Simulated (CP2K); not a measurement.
The system is TaF3.

```xyz
4
Lattice="3.9012 0.0000 0.0000 0.0000 3.9012 0.0000 0.0000 0.0000 3.9012" Properties=species:S:1:pos:R:3 pbc="T T T"
Ta    0.0000    0.0000    0.0000
F     0.0000    0.0000    1.9506
F     0.0000    1.9506    0.0000
F     1.9506    0.0000    0.0000
```

Base run:

- Program: CP2K 2026.2
- Functional: PBE
- Potentials or basis: POTENTIAL_UZH Ta GTH-PBE-q13, F GTH-PBE-q7; TZV2P-MOLOPT-PBE-GTH basis
- Density cutoff: 11565 eV
- k mesh: 7 × 7 × 7
- Occupations: fermi-dirac, width 0.05 eV
- Spin: no spin polarisation

Its results: band gap on the k mesh none (metal or under the smearing width); pressure 21.9 GPa.

**Question.** The run is repeated on the same cell with these changes: potentials or basis from POTENTIAL_UZH Ta GTH-PBE-q13, F GTH-PBE-q7; TZV2P-MOLOPT-PBE-GTH basis to POTENTIAL_UZH Ta GTH-PBE-q13, F GTH-PBE-q7; ccGRB-D basis; basis sets from Ta TZV2P-MOLOPT-PBE-GTH-q13, F TZV2P-MOLOPT-PBE-GTH-q7 to Ta ccGRB-D-q13, F ccGRB-D-q7. What comes out?

**Answer.** Band gap on the k mesh none (metal or under the smearing width); pressure 24.0 GPa.

Caveats: spin-orbit coupling is left out, which moves the levels of the heavy elements; the basis of atomic orbitals isn't converged, which shifts pressures, moduli and gaps.

Time and hardware: of two timed runs behind this (PBE band structure; inputs of 4 atoms), the shorter took 15 s of wall time and the longer 57 s, on one thread of Arm Neoverse V2. Launch command: `OMP_NUM_THREADS=1 cp2k.psmp -i taf3_bands.inp -o taf3_bands.out`. The hosts were shared, so the times are rough.
